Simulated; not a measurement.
ZnIn15P16: course of a relaxation

All numbers below come from DFT PBE, scalar-relativistic, plane waves, PAW. Run with 420 eV cutoff, 2×2×2 k-mesh, shifted by half a step, Gaussian smearing of 0.02 eV, collinear spin.

What was changed: Zn on a In site (Wyckoff letter a), charge +0, atoms relaxed at the host's cell.

In a supercell of 32 atoms the defect feels its periodic images, and the cell reads as a metal on the mesh, so a level in the gap can't be told from a carrier in the bands.

Command:

```bash
dft run input.yaml --threads 4 --pin off --max-ram 8192MiB --backend cpu --events-out ev --progress --plain --runs-dir out
```

Input:

```yaml
crystal:
  lattice:
    - [-5.9597880371, -5.9597880371, 5.9597880371]
    - [5.9597880371, -5.9597880371, -5.9597880371]
    - [5.9597880371, 5.9597880371, 5.9597880371]
  atoms:
    - { symbol: Zn, position: [0.2628739067, 0.0116335929, 0.7622738215], spin: 0.2 }
    - { symbol: In, position: [0.0, 0.0, 0.0] }
    - { symbol: In, position: [0.5, 0.75, 0.75] }
    - { symbol: In, position: [0.25, 0.75, 0.0] }
    - { symbol: In, position: [0.0, 0.75, 0.25] }
    - { symbol: In, position: [0.75, 0.0, 0.25] }
    - { symbol: In, position: [0.5, 0.0, 0.5] }
    - { symbol: In, position: [0.0, 0.25, 0.75] }
    - { symbol: In, position: [0.75, 0.5, 0.75] }
    - { symbol: In, position: [0.5, 0.5, 0.0] }
    - { symbol: In, position: [0.25, 0.5, 0.25] }
    - { symbol: In, position: [0.0, 0.5, 0.5] }
    - { symbol: In, position: [0.75, 0.75, 0.5] }
    - { symbol: In, position: [0.75, 0.25, 0.0] }
    - { symbol: In, position: [0.5, 0.25, 0.25] }
    - { symbol: In, position: [0.25, 0.25, 0.5] }
    - { symbol: P, position: [0.2465430606, 0.7506310027, 0.7459636746], spin: 0.2 }
    - { symbol: P, position: [0.0, 0.75, 1.0] }
    - { symbol: P, position: [0.5, 0.5, 0.75] }
    - { symbol: P, position: [0.25, 0.5, 1.0] }
    - { symbol: P, position: [0.0, 0.5, 0.25] }
    - { symbol: P, position: [0.75, 0.75, 0.25] }
    - { symbol: P, position: [0.5, 0.75, 0.5] }
    - { symbol: P, position: [-0.0115165044, -0.0123521766, 0.7337135635], spin: 0.2 }
    - { symbol: P, position: [0.75, 0.25, 0.75] }
    - { symbol: P, position: [0.5046504945, 0.2558110039, 1.0036012623], spin: 0.2 }
    - { symbol: P, position: [0.25, 0.25, 0.25] }
    - { symbol: P, position: [0.0, 0.25, 0.5] }
    - { symbol: P, position: [0.75, 0.5, 0.5] }
    - { symbol: P, position: [0.75, 0.0, 1.0] }
    - { symbol: P, position: [0.5, 0.0, 0.25] }
    - { symbol: P, position: [0.2553875066, 0.0174652637, 0.5168342047], spin: 0.2 }
  host:
    lattice:
      - [0.0, 2.9798940186, 2.9798940186]
      - [2.9798940186, 0.0, 2.9798940186]
      - [2.9798940186, 2.9798940186, 0.0]
    atoms:
      - { symbol: In, position: [0.0, 0.0, 0.0] }
      - { symbol: P, position: [0.75, 0.75, 0.75] }
basis:
  ecutwfc: 420
  xc_grid: 2
kpoints:
  mp_grid: { grid: [2, 2, 2], shift: [0.5, 0.5, 0.5] }
hamiltonian:
  xc: pbe
scf:
  occupations: { method: gaussian, width: 0.02 }
output:
  forces: true
  stress: false
  eigenvalues: true
  populations: true
  charged_corrections:
    defect_position: [0.25, 0.0, 0.75]
    epsilon: [[15.0787, 0.0, 0.0], [0.0, 15.0787, 0.0], [0.0, 0.0, 15.0787]]
  write_density: true
  write_potential: true
  elf: true
  volumetric_format: npy
magnetization:
  spin_polarized: true
relax:
  adjacent_minimum: "off"
  f_tol: 0.025
  max_steps: 45
```

F is the free energy.

Steps:

```
step F − F(1) (eV) largest force component (eV/Å)
   1         0.0000                           1.280
   2        -0.4146                           0.330
   3        -0.4505                           0.031
   4        -0.4509                           0.024
```

Relaxed structure:

```xyz
32
Lattice="-5.9598 -5.9598 5.9598 5.9598 -5.9598 -5.9598 5.9598 5.9598 5.9598" Properties=species:S:1:pos:R:3 pbc="T T T"
Zn    2.9897    2.9650    5.9673
In   -0.0264   -0.0353   -0.0154
In    5.9957   -2.9671    2.9490
In    2.9694   -5.9948   -3.0119
In    5.9975   -2.9990   -2.9481
In   -2.9743   -2.9834    5.9593
In    0.0358    0.0274    5.9427
In    5.9341    2.9914    3.0107
In    2.9853   -2.9834    5.9586
In   -0.0253   -5.9327    0.0188
In    2.9853   -2.9835   -0.0011
In    5.9974   -0.0361    0.0144
In    2.9984   -5.9962    3.0121
In   -2.9561   -5.9331    2.9492
In   -0.0254   -3.0018    2.9484
In    2.9687    0.0277    3.0103
P     7.5355   -1.5725    1.4059
P    10.4421    1.4870    1.4969
P     4.4820   -1.4902    4.4621
P     7.4530    1.4792    4.4623
P     4.4754   -1.4855   -1.4986
P     1.4871   -7.4455    1.4889
P     4.4755   -4.4804    1.4969
P     4.3917    4.3867    4.5496
P     1.4882   -1.4905    7.4558
P     4.3918    1.5714    7.3653
P     1.4934   -1.4863    1.4963
P     4.4824    1.4792    1.4895
P     1.4868   -4.4727    4.4614
P     1.4879    1.4795   10.4269
P    -1.4775   -1.4860    4.4668
P     1.5761    1.5715    4.5493
```

The run converged. The run took 5.6 min on 4 threads of Intel(R) Xeon(R) Processor @ 2.10GHz (Emerald Rapids) (shared host), peak memory 3.2 GiB.